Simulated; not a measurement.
Runs of the program on CdTe. Symmetry: F-43m, No. 216, cubic system. The conventional cell has a = 6.410 Å, b = 6.410 Å, c = 6.410 Å, α = 90.00°, β = 90.00°, γ = 90.00°. Around Te (site symmetry -43m) lie 4 Cd at 2.78 Å. Around Cd (site symmetry -43m) lie 4 Te at 2.78 Å.

```csv
task,level,cell,k mesh,smearing,atoms under strain,points for each segment of the path,mesh quality,gap on the mesh (eV),pressure (GPa),relaxed volume (Å³/atom)
relaxation of cell and atoms,RPBE+D4,relaxed,7 × 7 × 7,fermi-dirac 0.05 eV,-,-,not flagged,0.87,0.0,(a)
relaxation of cell and atoms,PBEsol+D3(BJ),relaxed,7 × 7 × 7,fermi-dirac 0.05 eV,-,-,not flagged,0.76,0.0,(b)
elastic constants,PBE,as given,5 × 5 × 5,fixed,relaxed,-,not flagged,0.87,4.3,-
relaxation of cell and atoms,PBEsol+D4,relaxed,7 × 7 × 7,fermi-dirac 0.05 eV,-,-,not flagged,0.71,0.0,33.40
band structure,HSEsol,as given,4 × 4 × 4,fermi-dirac 0.05 eV,-,4,coarse,1.63,1.7,-
relaxation of cell and atoms,RPBE,relaxed,7 × 7 × 7,fermi-dirac 0.05 eV,-,-,not flagged,0.60,0.0,37.98
relaxation of cell and atoms,RPBE+D3(BJ),relaxed,7 × 7 × 7,fermi-dirac 0.05 eV,-,-,not flagged,1.21,0.0,(c)
band structure,PBEsol,as given,7 × 7 × 7,fermi-dirac 0.05 eV,-,14,not flagged,0.76,1.7,-
```

Alike in all rows: potentials or basis built-in PAW; no spin polarisation; cutoff (eV) 420.

Problem. Fill in the values left out.

Solution. (a) 34.60; (b) 32.92; (c) 30.96.

Caveats: some runs use coarse meshes; spin-orbit coupling is left out, which moves the levels of the heavy elements; the PAW data sets come from PBE, with cores solved anew for the run's functional, which leaves a small shift of forces and pressure (some runs); odd divisions of the mesh miss points on the zone boundary, where band edges often lie, so the gap on the mesh can be too wide (some runs); the plane-wave basis is chosen anew once the cell has moved, so the energies of steps on either side of that aren't comparable (some runs); the cell is more than 3 GPa from zero pressure, which shifts response properties (some runs); the thresholds are loose for stress (some runs); the volume moved by over 15 % (some runs).

A k mesh can miss the band edges, and the runs leave out spin-orbit coupling on Cd, Te.

Timing: 8 timed runs behind this (inputs of 2 atoms) needed 3.7 s to 2.7 min of wall time each (median 12 s), on 2 threads of Intel Xeon at 2.7 GHz. For example: PBEsol+D3(BJ) cell relaxation, 3.7 s; RPBE cell relaxation, 8.1 s; PBEsol+D4 cell relaxation, 9.5 s; RPBE+D3(BJ) cell relaxation, 14 s; PBE elastic-constant run, 23 s; HSEsol band structure, 2.7 min. Launch command: `dft run input.yaml --threads 2 --pin off --max-ram 5632MiB --backend cpu --events-out ev --progress --plain --runs-dir out`. This isn't a like-for-like benchmark. The hosts were shared with other jobs. The program was a development build.
